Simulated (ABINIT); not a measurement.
A run of ABINIT 10.8.3 (patched build):

run.abi

```
pp_dirpath "./"
pseudos "Pt.GGA_PBE-JTH.xml, Mn.GGA_PBE-JTH.xml"

acell 3*1.0
rprim
     7.3699318860     0.0000000000     0.0000000000
     0.0000000000     7.3699318860     0.0000000000
     0.0000000000     0.0000000000     7.3699318860
ntypat 2
znucl 78 25
natom 4
typat 1 1 1 2
xred
     0.5050810000     0.4934530000     0.0034960000
     0.5034090000    -0.0146590000     0.5038460000
    -0.0059260000     0.5013850000     0.5078790000
    -0.0006660000    -0.0054110000     0.0120760000
chkprim 0
chksymtnons 0
tolsym 1.0e-6

ecut 26.0
pawecutdg 48.0
pawxcdev 0

kptopt 1
ngkpt 7 7 7
nshiftk 1
shiftk 0.0 0.0 0.0

ixc 11

nband 28
occopt 3
tsmear 0.05 eV

nsppol 2
spinat
     0.0000000000     0.0000000000     0.0000000000
     0.0000000000     0.0000000000     0.0000000000
     0.0000000000     0.0000000000     0.0000000000
     0.0000000000     0.0000000000     4.0000000000

nstep 100
tolvrs 1.0e-9

iomode 3
prtwf 0
prteig 0
prtebands 0
prtden 1
prtvha 1
prtvclmb 1
prtpot 1
```

Potentials or basis: JTH PAW PBE v2.0.

The run is started by

```console
$ mpirun --bind-to none -np 4 abinit run.abi > log 2>&1
```

Hardware: 4 MPI ranks on AMD EPYC 9R45 96-Core Processor (Zen 5), with other jobs on the host.

Estimate the wall time of this run.

It took 4.9 min on 4 MPI ranks on AMD EPYC 9R45 96-Core Processor (Zen 5), on a shared host, peak memory 1.2 GiB a rank. Counts: scf iterations 32, mpi ranks 4, k points 172, bands 28, plane waves 2552.
